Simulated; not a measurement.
**What strain does to TeO2 (P4_12_12)**

TeO2 (P4_12_12) from a database of computed structures, relaxed with r2SCAN in a plane-wave code. Space group P4_12_12 (No. 92), tetragonal; conventional cell a = 4.844 Å, c = 7.704 Å, 15.07 Å³ an atom. Around Te lie 4 O at 1.88–2.13 Å; around O lie 2 Te at 1.88–2.13 Å.

The axes x, y and z are those of this cell:
```yaml
crystal:
  lattice:
    - [4.84449, 0.00000, 0.00000]
    - [0.00000, 4.84449, 0.00000]
    - [0.00000, 0.00000, 7.70394]
  atoms:
    - { symbol: Te, position: [0.97009, 0.97009, 0.50000] }
    - { symbol: Te, position: [0.52991, 0.47009, 0.75000] }
    - { symbol: Te, position: [0.47009, 0.52991, 0.25000] }
    - { symbol: Te, position: [0.02991, 0.02991, 0.00000] }
    - { symbol: O, position: [0.73807, 0.86109, 0.31600] }
    - { symbol: O, position: [0.26193, 0.13891, 0.81600] }
    - { symbol: O, position: [0.86109, 0.73807, 0.68400] }
    - { symbol: O, position: [0.36109, 0.76193, 0.06600] }
    - { symbol: O, position: [0.13891, 0.26193, 0.18400] }
    - { symbol: O, position: [0.23807, 0.63891, 0.43400] }
    - { symbol: O, position: [0.76193, 0.36109, 0.93400] }
    - { symbol: O, position: [0.63891, 0.23807, 0.56600] }
```

Unstrained: With PBE the valence top lies at Γ–X (0.70 of the way from Γ) and the conduction bottom at Γ–M (0.50 of the way from Γ), 3.039 eV higher; the smallest vertical gap, at Γ–M (0.50 of the way from Γ), is 3.116 eV. With r2SCAN the valence top lies at Γ–X (0.70 of the way from Γ) and the conduction bottom at Γ–M (0.50 of the way from Γ), 3.431 eV higher; the smallest vertical gap, at Γ–M (0.50 of the way from Γ), is 3.504 eV. With HSE06 the valence top lies at Γ–X (0.70 of the way from Γ) and the conduction bottom at Γ–M (0.50 of the way from Γ), 4.160 eV higher; the smallest vertical gap, at Γ–M (0.50 of the way from Γ), is 4.223 eV. Meshes: PBE 6×6×4, r2SCAN 6×6×4, HSE06 4×4×2. Strains are changes of length per length. After each strain the atoms were relaxed again with r2SCAN within the symmetry that the strain leaves, so tilts or polar shifts that break it weren't tested; points keep the names that they have in the unstrained zone. The values are computed, spin-unpolarised, and not measurements.

Changes of the least gap in eV (an overlap counts as a negative gap):

| strain | volume change (%) | space group | PBE | r2SCAN | HSE06 | energy rise, r2SCAN (meV/atom) |
| --- | --- | --- | --- | --- | --- | --- |
| uniaxial -3.0 % along z | -3.0 | P4_12_12 | -0.003 | – | -0.014 | – |
| uniaxial -2.0 % along z | -2.0 | P4_12_12 | 0.000 | – | -0.010 | – |
| uniaxial -1.0 % along z | -1.0 | P4_12_12 | 0.000 | – | -0.006 | – |
| uniaxial +1.0 % along z | +1.0 | P4_12_12 | 0.000 | 0.000 | – | 0.4 |
| uniaxial +2.0 % along z | +2.0 | P4_12_12 | 0.000 | +0.001 | +0.011 | 1.5 |
| uniaxial +3.0 % along z | +3.0 | P4_12_12 | +0.001 | +0.002 | +0.016 | 3.2 |

Uniaxial -3.0 % along z, other directions held. HSE06: the gap goes from 4.160 to 4.146 eV (-0.014 eV); the edges go from Γ–X (0.70) → Γ–M (0.50) to (0, 1/3, -1/8) → Γ–M (0.52). Stress change with PBE, compression positive: xx +0.85, yy +0.85, zz +3.12 GPa.

Uniaxial -2.0 % along z, other directions held. HSE06: the gap goes from 4.160 to 4.150 eV (-0.010 eV); the edges go from Γ–X (0.70) → Γ–M (0.50) to (0, 0.344, -0.010) → Γ–M (0.51). Stress change with PBE, compression positive: xx +0.54, yy +0.54, zz +1.91 GPa.

Uniaxial -1.0 % along z, other directions held. HSE06: the gap goes from 4.160 to 4.154 eV (-0.006 eV); the edges go from Γ–X (0.70) → Γ–M (0.50) to Γ–X (0.69) → Γ–M (0.51). Stress change with PBE, compression positive: xx +0.25, yy +0.25, zz +0.87 GPa.

Uniaxial +1.0 % along z, other directions held. r2SCAN: the gap goes from 3.431 to 3.431 eV (0.000 eV); the edges go from Γ–X (0.70) → Γ–M (0.50) to Γ–X (0.71) → Γ–M (0.49). Stress change with r2SCAN, compression positive: xx -0.19, yy -0.19, zz -0.80 GPa.

Uniaxial +2.0 % along z, other directions held. HSE06: the gap goes from 4.160 to 4.171 eV (+0.011 eV); the edges go from Γ–X (0.70) → Γ–M (0.50) to Γ–X (0.72) → Γ–M (0.49). Stress change with r2SCAN, compression positive: xx -0.35, yy -0.35, zz -1.52 GPa.

Uniaxial +3.0 % along z, other directions held. HSE06: the gap goes from 4.160 to 4.176 eV (+0.016 eV); the edges go from Γ–X (0.70) → Γ–M (0.50) to Γ–X (0.72) → Γ–M (0.48). Stress change with r2SCAN, compression positive: xx -0.49, yy -0.49, zz -2.09 GPa.

No spin-orbit coupling is included; it can move band edges with weight on the heavy atoms by tenths of an eV.

Where an edge lies off the special points, it is a point of the mesh or the k point where a search put PBE's edge or least direct gap, reused for the other functionals, whose own edges may lie a little apart.

The meshes of the hybrids are coarse, so their gaps aren't converged to the digits shown.

Wall times with 12 atoms in the input: PBE single point (7 runs), 2.2 to 16 s each; r2SCAN single point (4 runs), 4.4 to 19 s each; HSE06 single point (6 runs), 51 to 75 s each. They ran on one NVIDIA H100 GPU, with 2 threads of AMD EPYC 7R13 (Zen 3). Each time covers all that its run computed. The hosts were shared, so the times are rough. The program was a development build.
